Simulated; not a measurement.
HBr on several surfaces: where does it stick?

Plane-wave DFT, PBE+D3(BJ), scalar-relativistic PAW potentials, cutoff 420 eV, no spin-orbit coupling; no spin polarisation. One HBr on the relaxed slab of each surface, relaxed from 2 to 3 starts; the lowest end is kept. E_ads counts from the clean slab and the free molecule, negative is bound, no zero-point or thermal terms.

| surface | area per molecule (Å²) | slab thickness (Å) |
| --- | --- | --- |
| ZnS (F-43m)(110), top plane ZnS | 41 | 5.7 |
| W (Im-3m)(110), top plane W | 28 | 4.5 |
| GaAs (F-43m)(110), top plane GaAs closed with H | 46 | 6.0 |
| ZrN (Fm-3m)(111), top plane Zr | 36 | 6.6 |
| SrO (Fm-3m)(100), top plane SrO | 53 | 5.1 |

Task: Order the surfaces by binding, and say what becomes of the molecule.

Result:
```tsv
surface	E_ads (eV)	ends as	lowest atom over the slab (Å)
ZrN (Fm-3m)(111), top plane Zr	-4.62	Br + H	1.14
W (Im-3m)(110), top plane W	-3.18	Br + H	1.00
SrO (Fm-3m)(100), top plane SrO	-2.63	Br + H	0.73
ZnS (F-43m)(110), top plane ZnS	-0.95	Br + H	0.63
GaAs (F-43m)(110), top plane GaAs closed with H	-0.33	one piece	0.95
```

Task: What does that mean for selective growth or etching at 600 K?

Result: Where it stays in one piece the residence time is τ = 10⁻¹³ s × exp(−E_ads/k_BT): GaAs (F-43m)(110), top plane GaAs closed with H 10^-10 s. Where it came apart without a barrier in the relaxation, the energy is that of a reaction, and the way back is recombination. The spread of 4.29 eV between the strongest and the weakest surface is 83 k_BT, which favours ZrN (Fm-3m)(111), top plane Zr. Selectivity in a process also hangs on barriers, coverage, defects and the groups that really cover the surface; few starts were tried, so lower ends can exist.

Spin-orbit coupling, left out, matters for the members with heavy elements. Slabs are thin, meshes coarse (errors of a tenth or two of an eV), and their faces ideal or simply closed, not reconstructed as in a reactor.

Cost: about 280 core-minutes for the runs cited, on Arm Neoverse V1, Intel Xeon 6975P-C (Granite Rapids), Intel Xeon Platinum 8259CL (Skylake/Cascade Lake) and other processors (shared hosts).